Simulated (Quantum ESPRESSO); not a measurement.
A run of Quantum ESPRESSO 7.5 is set up as follows.

Contents of run.py:

```python
import numpy as np
from ase.calculators.espresso import Espresso, EspressoProfile
from ase import Atoms

atoms = Atoms(['Cu', 'Cl', 'Cl'],
              cell=[[-2.254859, 2.254859, 6.859903], [2.254859, -2.254859, 6.859903], [2.254859, 2.254859, -6.859903]],
              scaled_positions=[[0.0, 0.0, 0.0], [0.0, 0.5, 0.5], [0.5, 0.0, 0.5]],
              pbc=True)

input_data = {
    'control': {'calculation': 'scf', 'prefix': 'pwscf', 'outdir': './tmp', 'tprnfor': True, 'tstress': True, 'disk_io': 'nowf'},
    'system': {'ecutwfc': 56.0, 'ecutrho': 448.0, 'nbnd': 24, 'occupations': 'smearing', 'smearing': 'fd', 'degauss': 0.00367493},
    'electrons': {'conv_thr': 6e-10, 'electron_maxstep': 120, 'mixing_beta': 0.5},
}
pseudopotentials = {'Cl': 'cl_pbesol_v1.4.uspp.F.UPF', 'Cu': 'cu_pbesol_v1.2.uspp.F.UPF'}
profile = EspressoProfile(command='mpirun -n 2 pw.x -nk 2', pseudo_dir='pseudo')
dft = Espresso(profile=profile, input_data=input_data, pseudopotentials=pseudopotentials, kpts=(8, 8, 8), koffset=(0, 0, 0))
atoms.calc = dft

print(f'energy {atoms.get_potential_energy():.8f} eV')
print('forces (eV/A)')
print(np.round(atoms.get_forces(), 6))
print('stress (eV/A^3, Voigt)')
print(np.round(atoms.get_stress(), 8))
print(f'Fermi level {dft.get_fermi_level():.4f} eV')
```

Potentials or basis: GBRV 1.5 PBEsol.

The run is started by

```bash
$ OMP_NUM_THREADS=1 python run.py
```

**Question.** Predict the pressure.

**Answer.** -0.9 GPa.

**Question.** What does it give for the band gap on the k mesh?

**Answer.** None (metal or under the smearing width).

Stress tensor (GPa, compression positive):
```
-1.35  0.00  0.00
 0.00 -1.35  0.00
 0.00  0.00 -0.08
```

Caveat: an odd number of electrons without spin polarisation forces a metal; a magnetic or distorted state may lie lower; the run has no spin polarisation; semilocal functionals often make such compounds metallic where correlation or magnetic order opens a gap, which also shifts bond lengths. With open d or f shells a metallic result of PBEsol can be an artefact of self-interaction; +U or a hybrid may open a gap.

The PBEsol single point behind this (3 atoms in its input) took 4.5 min (wall time) on 2 MPI ranks of Arm Neoverse V2. The host was shared with other jobs, which can slow a run.
